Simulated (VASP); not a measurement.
The system is SmAg.

```xyz
2
Lattice="3.6730 0.0000 0.0000 0.0000 3.6730 0.0000 0.0000 0.0000 3.6730" Properties=species:S:1:pos:R:3 pbc="T T T"
Sm    1.8365    1.8365    1.8365
Ag    0.0000    0.0000    0.0000
```

Base run:

* Program: VASP 6.6.1
* Functional: LDA
* Potentials or basis: VASP PAW PBE potentials, release 64 (Sm, Ag)
* Cutoff: 520 eV
* k mesh: 7 × 7 × 7
* Occupations: gaussian, width 0.05 eV
* Spin: collinear spin, ferromagnetic start
* Starting moments: [5.0, 0.0] μB

Its results: band gap on the k mesh none (metal or under the smearing width); pressure -1.9 GPa; net moment 5.88 μB per cell; site moments Sm +5.50; Ag +0.02 μB.

Task: The run is repeated on the same cell with these changes: functional from LDA to PBE; further incar settings from ALGO = Normal; EDIFF = 1e-06 to ALGO = Fast; EDIFF = 1.00e-06; NBANDS = 24. What comes out?

Result: Band gap on the k mesh none (metal or under the smearing width); pressure 4.3 GPa; net moment 5.88 μB per cell; site moments Sm +5.47; Ag +0.01 μB.

Caveats: the magnetic or orbital state may not be the lowest; spin-orbit coupling is left out, which moves the levels of the heavy elements; without U or exact exchange the f levels are misplaced, which can close gaps and shift moments and volumes; the PAW data sets were made with another functional, which shifts forces and pressure a little (some runs); ASE's xc='lda' writes no GGA tag, so the PBE potentials set the functional and the run is PBE (some runs).

Cost: of two timed runs behind this (LDA single point; inputs of 2 atoms), the shorter needed 72 s of wall time and the longer 3.1 min, on one MPI rank of AMD EPYC 7R43 (Zen 3). The hosts were shared with other jobs.
